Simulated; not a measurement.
**Magnetic states of CoC2S2N2**

```
CELL_PARAMETERS angstrom
10.59590 -3.72504 0.00000
5.29795 1.86252 0.00000
-1.68529 0.00000 5.93119
ATOMIC_POSITIONS crystal
Co 0.00000 0.00000 0.00000
C 0.38222 0.76443 0.21862
C 0.11779 0.23557 0.78138
S 0.30926 0.61852 0.26806
S 0.19074 0.38148 0.73194
N 0.43097 0.86195 0.17294
N 0.06903 0.13805 0.82706
Co 0.50000 0.00000 0.00000
C 0.88221 0.76443 0.21862
C 0.61779 0.23557 0.78138
S 0.80926 0.61852 0.26806
S 0.69074 0.38148 0.73194
N 0.93097 0.86195 0.17294
N 0.56903 0.13805 0.82706
```

Method: r2SCAN, PAW datasets, plane waves to 500 eV, 3×6×4 Γ-centred mesh, fermi-dirac occupations of width 0.050 eV. The atoms are fixed and numbered as listed; spin is collinear, without spin-orbit coupling.

The cycle has several fixed points for this cell. Moments (μB):

```csv
state,Co1,Co8,other atoms together,size of the net moment a cell
A,2.43,-2.43,0.00,0.00
B,2.44,2.44,0.32,6.00
C,0.00,0.00,0.00,0.00
```

Site moments are taken in small spheres that don't touch (radius about 0.4 of the atom's shortest bond), so those of the magnetic atoms read low, and they needn't add up to the net moment. State C was run without spin polarisation.

Task: Which state has the lowest energy at zero smearing, and how far up are the others?

Result: State A (antiparallel, compensated) comes first by a margin too small to trust; B (parallel moments) is level with it, C (without moments) lies 154 meV above it, all counted an atom of the cell. The two lowest differ by only 0.5 meV for each atom with a column above, which mesh or functional could overturn.

Task: Which states have a gap on the mesh, and what pressure does each exert on this cell?

Result: A: gap 1.05 eV, 1.0 GPa; B: gap 0.97 eV, 1.1 GPa; C: no gap, -3.9 GPa (positive in compression). Moments take up room: without them the pressure is lower, so that state wants a smaller cell.

Task: What does magnetism gain here?

Result: 154 meV an atom of the cell, or 1076 meV for each Co atom, against state C, which has none. A run without spin would miss this and give wrong energies and forces. That state isn't the paramagnet, which keeps its moments, so this is no ordering energy.

The cell is that of a Crystallography Open Database entry, unchanged but doubled along one cell vector so that moments can oppose.

Caveats: only orders that fit this cell and collinear spins were tried, so the true order may need a larger cell or canted moments; atoms and cell are not relaxed, and each state would relax in its own way; semilocal functionals without U often misplace the states of 3d oxides, halides and chalcogenides; the k mesh is coarse, so differences of a few meV are uncertain where a state is a metal; one start a pattern, so a lower state of the same pattern may exist.
